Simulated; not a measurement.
**Calculated 17O NMR of the central transition for LiAl2H6ClO6**

Cell: a computed structure from the Materials Project (it need not be an observed phase).

```cif
data_LiAl2H6ClO6
_symmetry_space_group_name_H-M 'P6_3/mcm'
_symmetry_Int_Tables_number 193
_cell_length_a 5.1598
_cell_length_b 5.1598
_cell_length_c 14.2846
_cell_angle_alpha 90.000
_cell_angle_beta 90.000
_cell_angle_gamma 120.000
loop_
_atom_site_label
_atom_site_type_symbol
_atom_site_symmetry_multiplicity
_atom_site_Wyckoff_symbol
_atom_site_fract_x
_atom_site_fract_y
_atom_site_fract_z
Li Li 2 b 0.0000 0.0000 0.0000
Al Al 4 d 0.3333 0.6667 0.0000
H H 12 k 0.0000 0.6887 0.3667
Cl Cl 2 a 0.0000 0.0000 0.7500
O O 12 k 0.0000 0.6321 0.4322
```

One atom of each set is listed.

Computed with an electronic-structure code: DFT, PBE, plane waves and PAW, scalar-relativistic, 420 eV cutoff, Γ-centred 6×6×2 k-points, Fermi–Dirac smearing 0.02 eV.

17O has I = 5/2 and Q = -25.58 mb (Pyykkö 2018); at 16.4 T its Larmor frequency is ν₀ = 94.7 MHz. Only the quadrupole interaction is simulated: positions count from each site's isotropic chemical shift, and J coupling is left out, as are shift anisotropy and dipolar coupling, which fast spinning averages.

Simulated pattern of one O site (fast magic-angle spinning, Gaussian broadening 0.2 kHz):

offset (kHz), height and a bar:
```
   -9.170          0 
   -8.927          0 
   -8.685          5 #
   -8.442          8 ###
   -8.200          9 ###
   -7.957          9 ###
   -7.715          9 ###
   -7.472          9 ###
   -7.230         10 ###
   -6.987         18 ######
   -6.745         28 ########
   -6.502         29 #########
   -6.260         31 #########
   -6.017         33 ##########
   -5.775         35 ###########
   -5.532         38 ###########
   -5.290         43 #############
   -5.047         51 ###############
   -4.805         97 #############################
   -4.562        100 ##############################
   -4.320         78 #######################
   -4.077         72 #####################
   -3.835         69 #####################
   -3.592         70 #####################
   -3.350         72 ######################
   -3.107         79 ########################
   -2.864         98 ##############################
   -2.622         88 ##########################
   -2.379         70 #####################
   -2.137         62 ###################
   -1.894         56 #################
   -1.652         52 ################
   -1.409         49 ###############
   -1.167         46 ##############
   -0.924         44 #############
   -0.682         42 ############
   -0.439         38 ###########
   -0.197         11 ###
    0.046          0 
    0.288          0
```

(1) Which |C_Q| and η does the pattern imply?

## Answers

(1) The pattern spans 8.44 kHz before broadening and its centre of gravity is at -3.64 kHz, which fixes P_Q; the places of the horns and steps fix η. That gives P_Q = 7.58 MHz, |C_Q| = 7.24 MHz and η = 0.53. The sign of C_Q can't be read from the pattern.

At O V_zz points along its shortest bond, to H (within 2°).

The largest force is 0.3 eV/Å, so the atoms aren't at the calculated equilibrium and relaxing them would move these values.

A run of the calculation behind this (32 atoms in its input) needed 32 s (wall time) on one thread of Arm Neoverse V2. The command was `dft run input.yaml --threads 1 --pin off --max-ram 2560MiB --backend cpu --events-out ev --progress --plain --runs-dir out`. The host was shared with other jobs. The program was a development build.
